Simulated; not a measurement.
Runs of the program on CuCl2. The structure is tetragonal, space group I4/mmm (No. 139). Conventional cell: a = 4.510 Å, b = 4.510 Å, c = 13.720 Å, α = 90.00°, β = 90.00°, γ = 90.00°. Cu (site symmetry 4/mmm) is surrounded by 4 Cl at 2.25 Å. Cl (site symmetry mmm) has 2 Cu at 2.25 Å as nearest neighbours. Measurements of this composition are mostly on another form, of space group No. 12.

```csv
level,gap on the mesh (eV),pressure (GPa),relaxed volume (Å³/atom)
r2SCAN+D3(BJ)-ATM,none,0.0,24.51
r2SCAN+D4,none,0.0,(a)
r2SCAN+D3(BJ),none,0.0,24.29
r2SCAN,none,0.0,46.10
```

Alike in all rows: task relaxation of cell and atoms; potentials or basis built-in PAW; no spin polarisation; cell relaxed; k mesh 8 × 8 × 8; cutoff (eV) 500; smearing fermi-dirac 0.05 eV.

Task: Fill in the values left out.

Result: (a) 24.56.

Caveats: the plane-wave basis is chosen anew once the cell has moved, so the energies of steps on either side of that aren't comparable; an odd number of electrons without spin polarisation forces a metal; a magnetic or distorted state may lie lower; the run has no spin polarisation; semilocal functionals often make such compounds metallic where correlation or magnetic order opens a gap, which also shifts bond lengths; the PAW data sets come from PBE, with cores solved anew for the run's functional, which leaves a small shift of forces and pressure; the volume moved by over 15 % (some runs).

A gap of «none» marks a metal or a gap under the smearing width.

Timing: 4 timed runs behind this (inputs of 3 atoms) needed 88 s to 6.5 min of wall time each, on 2 threads of AMD EPYC 7R43 (Zen 3). Of these: r2SCAN cell relaxation, 88 s; r2SCAN+D3(BJ) cell relaxation, 6.1 min; r2SCAN+D4 cell relaxation, 6.5 min. The times give a sense of scale, and aren't a controlled comparison. The hosts were shared, and the program was a development build.
